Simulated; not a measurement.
## Run record: elastic constants by finite strains of CsI (Fm-3m)

Computed with PBEsol, PAW on the program's default frozen-core files (fitted under PBE), scalar-relativistic; not a measurement.

The cell comes from a PAW relaxation under the same functional.

The structure is one entry of a database and needn't be the stable phase.

Command:

```sh
dft run input.yaml --threads 1 --pin off --max-ram 2048MiB --backend cpu --events-out ev --progress --plain --runs-dir out
```

input.yaml:

```yaml
crystal:
  lattice:
    - [0.0, 3.81879907159, 3.81879907159]
    - [3.81879907159, 0.0, 3.81879907159]
    - [3.81879907159, 3.81879907159, 0.0]
  atoms:
    - { symbol: Cs, position: [0.0, 0.0, 0.0] }
    - { symbol: I, position: [0.5, 0.5, 0.5] }
kpoints:
  mp_grid: { grid: [6, 6, 6] }
scf:
  occupations: { method: fixed }
hamiltonian:
  xc: pbesol
  pseudopotentials: { kind: paw }
elastic:
  mode: relaxed_ion
  stencil: two_point
  amplitude: 0.005
```

Output (shortened where marked):

```
Warning: RAYON_NUM_THREADS=1 ignored (pool sized by the plan → 1); use --threads N
Engine: dft, x86_64-unknown-linux-gnu
Pseudopotentials: kind: paw
Pseudopotential: Cs, paw, valence charge 9, recommended cutoff 420 eV (normal), Cs.paw
Pseudopotential: I, paw, valence charge 17, recommended cutoff 420 eV (normal), I.paw
Functional definition: PBEsol
  exchange = pbesol_x
  correlation = pbesol_c
Crystal: 2 atoms, lattice volume = 111.381 Å³
Basis set: ecut = 420 eV, 2109 PW (Γ), exchange–correlation on 80×80×80 points (8 copies of the dense FFT grid, shifted against one another)
Bands: 17, of which v1, the nominal top of the filled ones, is band 13 counted from 1 (12 counted from 0)
Symmetry: 48 space group operations
Space group: Fm-3m (ITA 225), of the structure as read, at distance tolerance 4.8e-5 Å
k-points: 16 of 216
Non-local potential: Cs, projectors of the file, l = 0: 3, l = 1: 2, l = 2: 2, l = 3: 2
Non-local potential: I, projectors of the file, l = 0: 2, l = 1: 2, l = 2: 2, l = 3: 2
PAW form: soft (Blöchl's): semilocal exchange-correlation on the pseudo side does not see the compensation charge
PAW frozen core: Cs, regenerated for the run's functional, and the local potential with it (the file was generated under x = pbe(κ = 0.804, μ = 0.2195149727645171), c = pbe(β = 0.06672455060314922))
PAW frozen core: I, regenerated for the run's functional, and the local potential with it (the file was generated under x = pbe(κ = 0.804, μ = 0.2195149727645171), c = pbe(β = 0.06672455060314922))
PAW one-centre angular grid: Cs, 194 points (default); XC on 64 Gauss nodes
PAW one-centre angular grid: I, 590 points (default); XC on 64 Gauss nodes
Initial density: superposition of atomic densities (neutral atoms: chi_scale 0, normalization atom), corrected by the library's trained network
Initial wavefunctions: pseudopotential atomic-orbital guess
Functional: x = pbesol(κ = 0.804, μ = 0.12345679012345678), c = pbesol(β = 0.046)
SCF iter   1: F=—  HF=-13021.163897 eV  |F-HF|=—  |Δ(HF+E_count)|=         —  Δρ=1.35e-3  dr2=1.72e-3  ethr=1.77e-3  ⟨swp⟩=5.4  Hψ=1251  notcnv=0  defer=28
preconditioner: auto → none  [insulator: Δε(μ)=3.913 eV  Ē_g=10.759 eV  n_scr=14 (ndim 8)  ℏωp=13.2 eV  f_vac=0.162  ε∞_Penn≈2.5]
SCF iter   2: F=—  HF=-13021.163880 eV  |F-HF|=—  |Δ(HF+E_count)|=   1.75e-5  Δρ=6.72e-4  dr2=2.41e-4  ethr=6.63e-6  ⟨swp⟩=3.6  Hψ=711  notcnv=0  defer=30
SCF iter   3: F=—  HF=-13021.164052 eV  |F-HF|=—  |Δ(HF+E_count)|=   1.72e-4  Δρ=1.89e-4  dr2=2.67e-5  ethr=9.27e-7  ⟨swp⟩=2.0  Hψ=350  notcnv=0  defer=30
SCF iter   4: F=—  HF=-13021.164077 eV  |F-HF|=—  |Δ(HF+E_count)|=   2.47e-5  Δρ=7.16e-6  dr2=5.37e-8  ethr=1.03e-7  ⟨swp⟩=2.0  Hψ=414  notcnv=0  defer=30
SCF iter   5: F=—  HF=-13021.164077 eV  |F-HF|=—  |Δ(HF+E_count)|=   3.00e-7  Δρ=2.19e-6  dr2=6.03e-9  ethr=2.07e-10  ⟨swp⟩=2.1  Hψ=482  notcnv=0  defer=28
SCF iter   6: F=—  HF=-13021.164077 eV  |F-HF|=—  |Δ(HF+E_count)|=   2.83e-8  Δρ=5.93e-7  dr2=3.49e-10  ethr=2.32e-11  ⟨swp⟩=2.0  Hψ=480  notcnv=0  defer=28
SCF iter   7: F=—  HF=-13021.164077 eV  |F-HF|=—  |Δ(HF+E_count)|=  2.91e-11  Δρ=8.01e-8  dr2=5.94e-12  ethr=1.34e-12  ⟨swp⟩=2.1  Hψ=481  notcnv=0  defer=28
[... 52 lines left out ...]
SCF iter   2: F=—  HF=-13021.163883 eV  |F-HF|=—  |Δ(HF+E_count)|=   5.78e-4  Δρ=5.34e-5  dr2=1.31e-7  ethr=1.62e-9  ⟨swp⟩=2.3  Hψ=1213  notcnv=0  defer=67
SCF iter   3: F=—  HF=-13021.164017 eV  |F-HF|=—  |Δ(HF+E_count)|=   1.34e-4  Δρ=2.71e-5  dr2=2.65e-8  ethr=5.05e-10  ⟨swp⟩=2.0  Hψ=1140  notcnv=0  defer=67
SCF iter   4: F=—  HF=-13021.164061 eV  |F-HF|=—  |Δ(HF+E_count)|=   4.46e-5  Δρ=2.20e-6  dr2=5.18e-10  ethr=1.02e-10  ⟨swp⟩=2.0  Hψ=1105  notcnv=0  defer=67
SCF iter   5: F=—  HF=-13021.164062 eV  |F-HF|=—  |Δ(HF+E_count)|=   2.59e-7  Δρ=1.93e-7  dr2=5.64e-11  ethr=1.99e-12  ⟨swp⟩=2.0  Hψ=1382  notcnv=0  defer=67
SCF iter   6: F=—  HF=-13021.164062 eV  |F-HF|=—  |Δ(HF+E_count)|=  5.91e-10  Δρ=4.24e-8  dr2=6.12e-12  ethr=2.17e-13 (applied; sched 1.00e-12)  ⟨swp⟩=2.5  Hψ=1328  notcnv=0  defer=67
SCF iter   7: F=—  HF=-13021.164062 eV  |F-HF|=—  |Δ(HF+E_count)|=  5.46e-12  Δρ=9.25e-9  dr2=2.87e-13  ethr=2.35e-14 (applied; sched 1.00e-12)  ⟨swp⟩=2.0  Hψ=1104  notcnv=0  defer=67
SCF iter   8: F=-13021.164062 eV  HF=-13021.164062 eV  |F-HF|=1.82e-12  |Δ(HF+E_count)|=    0.00e0  Δρ=2.65e-9  dr2=2.41e-14  ethr=1.00e-12  ⟨swp⟩=5.0  Hψ=2660  notcnv=0
SCF 5 converged in 8 iterations: F = -13021.164062 eV  dr2 = 2.41e-14
SCF converged after 9 iterations
Free energy (F): -13021.164077 eV
Harris-Foulkes:  -13021.164077 eV  (|F-HF|=3.64e-12)
Internal energy: -13021.164077 eV  (E = F + TS)
E sigma→0 (E₀):  -13021.164077 eV
Fermi energy:    2.156796 eV
--- Per-component energies (eV) ---
  E_band       = -471.345143
  E_kinetic    = 332.131892
  E_local      = -2673.207075  (includes V_loc(G=0)·N_el)
  E_nonlocal   = -57.003022
  E_hartree    = 1310.981502
  E_xc         = -300.212100
  E_vxc        = -255.018678  (∫ρ·V_xc dr)
  E_paw        = -9720.902655  (= ΣΔE_a)
  E_vpaw       = -440.211269  (= ΣTr[D̂ρ^β])
  E_aug_tail   = 0.000007  (compensation charges beyond the density's cutoff)
  E_ewald      = -1913.508929
  E_core_change = 0.556302  (= ΣΔE_core)
  E_smearing   = -0.000000  (= −TS)
  E_closure    = 0.000000  (closes the sum)
  Σ components = -13021.164077   (vs F -13021.164077, Δ=0.00e0)
--- Forces (eV/Å), atoms counted from 1 ---
  atom   1  Cs    -0.00000000     0.00000000    -0.00000000
  atom   2  I      0.00000000    -0.00000000     0.00000000
  max |Σ_I F_I| component: 7.09e-29 eV/Å
--- Stress (GPa, compression-positive) ---
        0.005026       0.000000      -0.000000
        0.000000       0.005026      -0.000000
       -0.000000       0.000000       0.005026
  P = ⅓ Tr σ = 0.0050 GPa (0.050 kbar)
--- Elastic constants: 2 strain directions × 2 members + reference (group order 48) ---
  dense FFT box of the reference and of every strained cell: 40×40×40
  strains applied: 11, 23; error gains: componentwise 1.00 (the most a stress slope's error grows in a printed constant), spectral 1.73 (1 for all six strains in a standard setting)
  C = ∂σ_k/∂η_j (tension-positive GPa; Voigt order 11 22 33 23 13 12):
        24.940      2.645      2.645      0.000     -0.000      0.000
         2.645     24.940      2.645      0.000      0.000     -0.000
         2.645      2.645     24.940      0.000     -0.000      0.000
         0.000      0.000      0.000      2.125     -0.000      0.000
        -0.000      0.000      0.000     -0.000      2.125      0.000
         0.000     -0.000     -0.000      0.000     -0.000      2.125
  reference stress σ⁰ (GPa):     -0.005     -0.005     -0.005      0.000      0.000     -0.000
  C* (energy form; C + prestress term) asymmetry max|C*_kj − C*_jk| = 1.332e-15 GPa — a small one proves nothing (zero by symmetry where the batch's group is 432, −43m or m−3m); a large one is finite-difference/SCF noise where ...
  moduli (Voigt/Reuss/Hill, GPa): K = 10.08/10.08/10.08   G = 5.73/3.14/4.44   E = 11.61   ν = 0.308
  mechanically stable: yes (min eigenvalue of sym C = 2.12 GPa)
  strain η (Voigt 11):  stress-route row diagonal C_11 = 24.94 GPa, energy-path curvature d²(F+E_count+ΔE)/dδ²/Ω₀ = 24.89 GPa
         δ    σ_11 (GPa)             F (eV)   n_scf  n_hpsi   n_pw
    -5.000e-3      -0.1346      -13021.1638391       8   10006   2192   relax 0 steps, max|allowed force component| 6.36e-30 eV/Å
     5.000e-3       0.1148      -13021.1638883      10   10781   2205   relax 0 steps, max|allowed force component| 9.09e-29 eV/Å
  strain η (Voigt 23):  stress-route row diagonal C_44 = 2.12 GPa, energy-path curvature d²(F+E_count+ΔE)/dδ²/Ω₀ = 2.10 GPa
         δ    σ_23 (GPa)             F (eV)   n_scf  n_hpsi   n_pw
    -5.000e-3      -0.0106      -13021.1640616       7   14927   2200   relax 0 steps, max|allowed force component| 3.90e-29 eV/Å
     5.000e-3       0.0106      -13021.1640616       8   14604   2200   relax 0 steps, max|allowed force component| 2.00e-28 eV/Å
```

Self-consistency was reached.

**Elastic constants**

Elastic constants of a crystal by Kohn-Sham DFT: slopes of the stress over finite engineering strains of the given cell, Voigt indices, Cartesian axes as in the input.

| Quantity | Value |
| --- | --- |
| Pressure at rest | 0.005 GPa |
| Least elastic eigenvalue | 2.12 GPa |
| Elastically stable | yes |

```tsv
index	elastic (GPa)
11	24.94
12	2.64
44	2.12
```

Strained cells:

Stress of each strained cell less that at rest, tension positive.

| strain component | strain | stress xx (GPa) | stress yy (GPa) | stress zz (GPa) | stress yz (GPa) | stress xz (GPa) | stress xy (GPa) | relaxation steps |
| --- | --- | --- | --- | --- | --- | --- | --- | --- |
| xx | -0.005 | -0.1296 | -0.0133 | -0.0133 | 0 | 0 | 0 | 0 |
| xx | 0.005 | 0.1198 | 0.0131 | 0.0131 | 0 | 0 | 0 | 0 |
| yz | -0.005 | 0.0001 | 0 | 0 | -0.0106 | 0 | 0 | 0 |
| yz | 0.005 | 0.0001 | 0 | 0 | 0.0106 | 0 | 0 | 0 |

### Elastic moduli

Hill averages of a grain aggregate, Debye temperature from the mean sound speed over directions.

| Item | Value |
| --- | --- |
| Bulk modulus | 10.08 GPa |
| Shear modulus | 4.438 GPa |
| Young modulus | 11.61 GPa |
| Poisson ratio | 0.308 |
| Bulk over shear modulus | 2.27 |
| Elastic anisotropy index | 4.124 |
| Least young modulus | 5.956 GPa |
| Largest young modulus | 24.43 GPa |
| Longitudinal sound speed | 2032 m/s |
| Transverse sound speed | 1070 m/s |
| Elastic debye temperature | 86.24 K |
| Linear compressibility (x, y, z) | 33.08, 33.08, 33.08 1/TPa |
| Zener ratio | 0.1906 |
| Cauchy pressure | 0.52 GPa |

Known limits: frozen-core PAW files fitted under PBE, their cores solved anew for the functional of the run.

It took 14 s on 1 thread of Intel(R) Xeon(R) Platinum 8488C (Sapphire Rapids) (shared host), peak memory 0.48 GiB.
